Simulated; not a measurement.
## Field gradients of LuPO4 from run to run

Cell of run 1: an entry of the Crystallography Open Database (COD) (listed for 873 K).

```yaml
crystal:
  lattice:
    - [-3.40660, 3.40660, 2.99070]
    - [3.40660, -3.40660, 2.99070]
    - [3.40660, 3.40660, -2.99070]
  atoms:
    - { symbol: Lu, position: [0.75000, 0.25000, 0.50000] }
    - { symbol: Lu, position: [0.00000, 0.00000, 0.00000] }
    - { symbol: P, position: [0.50000, 0.50000, 0.00000] }
    - { symbol: P, position: [0.25000, 0.75000, 0.50000] }
    - { symbol: O, position: [0.51970, 0.34250, 0.17720] }
    - { symbol: O, position: [0.09250, 0.41530, 0.32280] }
    - { symbol: O, position: [0.16530, 0.34250, 0.82280] }
    - { symbol: O, position: [0.09250, 0.76970, 0.67720] }
    - { symbol: O, position: [0.23030, 0.90750, 0.32280] }
    - { symbol: O, position: [0.65750, 0.48030, 0.82280] }
    - { symbol: O, position: [0.58470, 0.90750, 0.67720] }
    - { symbol: O, position: [0.65750, 0.83470, 0.17720] }
```

Atom numbers follow the list; atoms alike are taken as one site, whose name carries the number of the first.

Relaxed positions (PBE, cell held):

```
CELL_PARAMETERS angstrom
-3.40660 3.40660 2.99070
3.40660 -3.40660 2.99070
3.40660 3.40660 -2.99070
ATOMIC_POSITIONS crystal
Lu 0.75000 0.25000 0.50000
Lu 0.00000 0.00000 0.00000
P 0.50000 0.50000 0.00000
P 0.25000 0.75000 0.50000
O 0.51435 0.33719 0.17716
O 0.08719 0.41002 0.32284
O 0.16002 0.33719 0.82284
O 0.08719 0.76435 0.67716
O 0.23565 0.91281 0.32284
O 0.66281 0.48565 0.82284
O 0.58998 0.91281 0.67716
O 0.66281 0.83998 0.17716
```

All runs are DFT with the program (plane waves and PAW, scalar-relativistic unless spin–orbit coupling is named, Γ-centred meshes, Fermi–Dirac smearing where given) in this cell.

Run 1: PBE, gradients read without the response of the cores, atoms as given; 420 eV, 5×5×5 k-points, smearing 0.02 eV.
Run 2: PBE, gradients read without the response of the cores, atoms relaxed; 420 eV, 5×5×5 k-points, smearing 0.02 eV.
Run 3: r2SCAN, gradients read without the response of the cores, at the relaxed atoms; 500 eV, 5×5×5 k-points, smearing 0.02 eV.
Run 4: PBE with spin–orbit coupling, gradients read without the response of the cores, at the relaxed atoms; 420 eV, 5×5×5 k-points, smearing 0.02 eV.

| run | Lu V_zz (η) | P V_zz (η) | O V_zz (η) |
| --- | --- | --- | --- |
| 1 | -2.04 (0.00) | -0.53 (0.00) | 9.05 (0.29) |
| 2 | -3.47 (0.00) | -0.82 (0.00) | 9.58 (0.21) |
| 3 | -2.88 (0.00) | -1.00 (0.00) | 9.79 (0.18) |
| 4 | ? | ? | ? |

V_zz in 10²¹ V/m².

Question: Estimate the row of run 4.

Answer: Lu: -3.58 (0.00); P: -0.81 (0.00); O: 9.59 (0.22). It lies nearest to run 2, from whose tensors on these sites it differs by 0.11 at most (largest principal value of the difference, on Lu). Taken one at a time, the positions of the atoms (as given or relaxed) move the tensors on these sites by up to 1.42 (largest principal value of the change, on Lu), the functional (r2SCAN with its higher cutoff) by 0.59 (Lu), spin–orbit coupling by 0.11 (Lu).

In runs 1, 3 the atoms aren't at the calculated equilibrium (largest force 1.1, 0.50 eV/Å). The cell isn't the equilibrium one in run 1 (calculated pressure 6 GPa), and the entry's cell may itself be off.

Run times: 4 timed runs behind this (inputs of 12 atoms) took 12 to 88 s of wall time each, on one thread of Intel Xeon Platinum 8488C (Sapphire Rapids). Launch command: `dft run input.yaml --threads 1 --pin off --max-ram 3072MiB --backend cpu --events-out ev --progress --plain --runs-dir out`. The hosts were shared with other jobs. The program was a development build.
